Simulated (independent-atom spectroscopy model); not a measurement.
## SrSnB₂O₆: X-ray fluorescence

Material: SrSnB₂O₆, density 4.552 g/cm³ (from a cell in the Crystallography Open Database). Calculated with the Sherman equation for a thick sample under monochromatic light: primary fluorescence only, ideal detector. Only a fixed set of main lines is modelled (Kα, Kβ; from Sc Lℓ, Lη, Lα, Lβ1-4,6,15, Lγ1-3; from Gd Mα and Mβ, which are rough), and Siegbahn partners within 80 eV are merged at their weighted mean. Lines under 1 keV or 0.3 % are left out.

Conditions: 12 keV photons, incidence 45°, take-off 45° from the surface.

```
energy (keV)  assignment  relative intensity  depth (μm)
       1.806    Sr Lα1,2                 6.2         1.2
       1.872      Sr Lβ1                 3.2         1.3
       1.943    Sr Lβ3,4                0.69        0.91
       3.045       Sn Lℓ                 2.8         2.2
       3.272       Sn Lη                 1.2         2.6
       3.443    Sn Lα1,2               100.0         2.9
       3.663      Sn Lβ1                56.6         3.4
       3.734    Sn Lβ3,4                36.5         3.5
       3.792      Sn Lβ6                0.95         3.6
       3.905   Sn Lβ2,15                15.9         3.9
       4.132      Sn Lγ1                 5.6         2.7
       4.376    Sn Lγ2,3                 5.4         2.6
```

The depth is the 1/e sampling depth of each line in this geometry.

**Question.** How do the shares of the listed intensity compare with the atomic fractions?

**Answer.** Sn: 95.7 % of the intensity, 10.0 % of the atoms; Sr: 4.3 % of the intensity, 10.0 % of the atoms. Excitation, fluorescence yield and absorption in the matrix differ from line to line. No peak is listed for B, O (not excited, outside the range or under the cut).
